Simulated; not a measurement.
**AgCl: a single-point run**

Wanted: a converged single-point run for AgCl, and a check of what comes out. The structure is shown as the input types it.

The COD entry's cell or inner coordinates are ideal or old and differ from later refinements, so a difference from it is no clean test against experiment.

Computed with an electronic-structure code (density functional or hybrid calculation with the settings of its input, plane waves (as first typed), unless a step's input says otherwise).

3 further runs of the same task are left out: 3 that didn't finish.

### 1 The starting structure

Symmetry: Fm-3m, No. 225, cubic system. The conventional cell has a = 5.546 Å, b = 5.546 Å, c = 5.546 Å, α = 90.00°, β = 90.00°, γ = 90.00°. Around Ag (site symmetry m-3m) lie 6 Cl at 2.77 Å. Cl (site symmetry m-3m) is surrounded by 6 Ag at 2.77 Å.

As a file:

```
CELL_PARAMETERS angstrom
0.00000 2.77317 2.77317
2.77317 0.00000 2.77317
2.77317 2.77317 0.00000
ATOMIC_POSITIONS crystal
Ag 0.00000 0.00000 0.00000
Cl 0.50000 0.50000 0.50000
```

### 2 The calculation

The input, input.yaml:

```yaml
crystal:
  lattice:
    - [0.0, 2.7731725637, 2.7731725637]
    - [2.7731725637, 0.0, 2.7731725637]
    - [2.7731725637, 2.7731725637, 0.0]
  atoms:
    - { symbol: Ag, position: [0.0, 0.0, 0.0] }
    - { symbol: Cl, position: [0.5, 0.5, 0.5] }
kpoints:
  mp_grid: { grid: [6, 6, 6] }
hamiltonian:
  xc: pbesol
scf:
  occupations: { method: fixed }
  n_extra_bands: 4
  max_iter: 70
output:
  forces: true
  stress: true
  eigenvalues: true
basis:
  ecutwfc: 40
```

On the command line:

```
dft run input.yaml --threads 4 --pin off --max-ram 3686MiB --backend cpu --events-out ev --progress --plain --runs-dir out
```

Q: Will this input give a usable result? If not, why, and what should change?

The program finished normally, with warnings (band overlap at count, cutoff below recommended, metallic iterate). It gives a pressure of -3212 GPa, which is large.

The suspect setting: basis.ecutwfc is 40. With so few plane waves the basis is incomplete by a wide margin. The potentials' recommended cutoff is 420 eV.

To check: delete basis.ecutwfc (the default then holds).

Of two timed runs behind this (inputs of 2 atoms), the shorter took 0.49 s of wall time and the longer 0.81 s, on 4 threads of Arm Neoverse N1. For example: PBEsol single point, 0.81 s. The hosts were shared, so the times are rough. The program was a development build.
